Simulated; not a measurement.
## C: the effect of functional

Slab: C, a slab with vacuum.

```xyz
4
Lattice="2.5044 0.0000 0.0000 -1.2522 2.1689 0.0000 0.0000 0.0000 24.6073" Properties=species:S:1:pos:R:3 pbc="T T T"
C     1.2522    0.7230   14.0379
C     0.0000    1.4459   10.5694
C     0.0000    0.0000   10.5696
C     0.0000    0.0000   14.0377
```

The cell isn't the ideal one: volume scaled by 1.06.

Alike in all runs:

```yaml
Program: an electronic-structure code
Task: single point
Potentials_or_basis: all-electron LAPW, scalar-relativistic
Basis_error_allowed: 0.002 eV/atom
k_mesh: 12 × 12 × 2
Occupations: fermi-dirac, width 0.05 eV
Spin: no spin polarisation
```

```tsv
functional	cutoff	largest force (eV/Å)
LDA	468 eV (chosen from the basis error)	0.03
PBEsol	465 eV (chosen from the basis error)	?
r2SCAN	465 eV (chosen from the basis error)	0.01
```

Task: What does the run with functional PBEsol give?

Result: Largest force 0.02 eV/Å.

Wall times with 4 atoms in the input: LDA single point, 19 s; PBEsol single point, 24 s; r2SCAN single point, 26 s. They ran on 2 threads of Intel Xeon Platinum 8375C (Ice Lake). This isn't a like-for-like benchmark. The hosts were shared, and the program was a development build.
